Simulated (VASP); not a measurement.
SiC (Moissanite 3C): Born charges and dielectric tensor with PBEsol

**Measured values to compare with.**

From “Insight into the structural, elastic and electronic properties of a new orthorhombic 6O-SiC polytype”, 2020, pmc:7200658, for a bulk crystal of SiC: band gap 2.4 eV (indirect).

“Infrared properties of SiC particles”, 1999, arxiv:astro-ph/9903031 quotes, for a bulk crystal of SiC: high-frequency dielectric constant 6.49.

The system is SiC (Moissanite 3C).

```xyz
2
Lattice="0.0000 2.1790 2.1790 2.1790 0.0000 2.1790 2.1790 2.1790 0.0000" Properties=species:S:1:pos:R:3 pbc="T T T"
Si    0.0000    0.0000    0.0000
C     3.2685    3.2685    3.2685
```

```
Program                : VASP 6.6.1
Task                   : Born charges and dielectric tensor
Functional             : PBEsol
Potentials or basis    : VASP PAW PBE potentials, release 64 (Si, C)
Cutoff                 : 520 eV
k mesh                 : 10 × 10 × 10
Occupations            : fermi-dirac, width 0.05 eV
Spin                   : no spin polarisation
Further INCAR settings : ALGO = Normal; EDIFF = 1e-08; IBRION = 8
```

```json
{"Band gap on the k mesh": "1.23 eV, indirect (least direct gap 4.44 eV)", "Electronic dielectric tensor (diagonal)": "7.11", "Born charges (mean of the diagonal)": "Si +2.70; C -2.70 e", "Highest phonon frequency at Γ, LO-TO splitting left out": "787 cm⁻¹"}
```

Levels at points of the mesh, in eV from the valence-band top:
```
           k point  band 2  band 3  band 4  band 5  band 6  band 7
(0.00, 0.00, 0.00)    0.00    0.00    0.00    6.19    7.24    7.24
(0.50, 0.00, 0.00)   -8.60   -1.06   -1.06    5.37    7.14    7.14
(0.50, 0.50, 0.00)   -7.83   -3.21   -3.21    1.23    4.20   13.95
```

Phonon frequencies in cm⁻¹ (negative: imaginary):
```tsv
q point	frequencies
(0.000, 0.000, 0.000)	0 0 0 787 787 787
```

Electronic dielectric tensor:
```
7.11 0.00 0.00
0.00 7.11 0.00
0.00 0.00 7.11
```

Born effective charge tensors (e):
atom 1, Si
```
2.70 0.00 0.00
0.00 2.70 0.00
0.00 0.00 2.70
```
atom 2, C
```
-2.70  0.00  0.00
 0.00 -2.70  0.00
 0.00  0.00 -2.70
```

Run time: 100 s on 1 thread of Intel(R) Xeon(R) Platinum 8488C (Sapphire Rapids), on a shared host, peak memory 0.19 GiB.

Against the measured gap of SiC, 2.4 eV (indirect; quoted in “Insight into the structural, elastic and electronic properties of a new orthorhombic 6O-SiC polytype”, 2020, pmc:7200658), the calculated 1.23 eV is off by -1.17 eV. The value is that of PBEsol on a finite k mesh, which can miss the band edges, without temperature or zero-point motion. Semilocal functionals fall short of measured gaps as a rule. Against the measured high-frequency dielectric constant of SiC, 6.49 (quoted in “Infrared properties of SiC particles”, 1999, arxiv:astro-ph/9903031), the calculated 7.11 is off by +9.5 %.
